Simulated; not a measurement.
The calculation used DFT PBE, scalar-relativistic, plane waves, PAW. All cells share a 420 eV cutoff and Γ-centred k meshes spaced at most about 0.3 Å⁻¹ (about 0.25 or finer for metals, 2π included). No spin polarisation.

Each guess is relaxed in cell and atoms at zero pressure, on a coarse mesh first where it starts far from rest and then on a converged one. The steps can't lower the symmetry of the start, but it can rise. Energies are static (0 K, no zero-point motion).

Two unrelaxed guesses for Al2Cu:

A.

Space group P-3m1 (No. 164). a = 2.770 Å, b = 2.770 Å, c = 13.245 Å, α = 90.00°, β = 90.00°, γ = 120.00°
```tsv
atom	site	symmetry	x	y	z
Al	2d	3m.	0.3333	0.6667	0.2500
Al	2d	3m.	0.3333	0.6667	0.5833
Cu	2d	3m.	0.3333	0.6667	0.9167
```

B.

Space group P-3m1 (No. 164). a = 4.362 Å, b = 4.362 Å, c = 2.671 Å, α = 90.00°, β = 90.00°, γ = 120.00°
| atom | site | symmetry | x | y | z |
| --- | --- | --- | --- | --- | --- |
| Al | 2d | 3m. | 0.6667 | 0.3333 | 0.6667 |
| Cu | 1a | -3m. | 0.0000 | 0.0000 | 0.0000 |

Question: Which guess leads to the lower structure, and by how much?

Answer: A ends lower, by 40 meV/atom. A: P-3m1 at 14.7 Å³/atom → P-3m1 at 14.8 Å³/atom; B: P-3m1 at 14.7 Å³/atom → P-3m1 at 15.3 Å³/atom. Counting all near atoms (those within 1.25 times the shortest distance at each site; a plus sign parts nearer from farther groups), the end of A has Al 12, Cu 12 and the end of B has Al 3+8, Cu 6+2. End of A. Conventional cell: a = 2.787 Å, c = 13.240 Å. Al on its first site has 3 Cu at 2.58 Å and 9 Al at 2.79–2.87 Å; Al on its second site is surrounded by 12 Al at 2.79–2.92 Å; Cu has 3 Cu at 2.58 Å, 3 Al at 2.58 Å and 6 Cu at 2.79 Å. End of B. Conventional cell: a = 4.196 Å, c = 3.014 Å. Around Al lie 3 Cu at 2.54 Å, 8 Al at 2.85–3.01 Å and 3 Cu at 3.31 Å; Cu is surrounded by 6 Al at 2.54 Å, 2 Cu at 3.01 Å and 6 Al at 3.31 Å.

Ends held by symmetry can be saddle points. Neither end is the lowest form computed: that has the fluorite type, space group Fm-3m (No. 225), is reached from a Materials Project cell (its symmetry changed) and lies 179 meV/atom below the better end. Some structure types and database cells were kept out of the candidates from the start, so a known form may be missing.
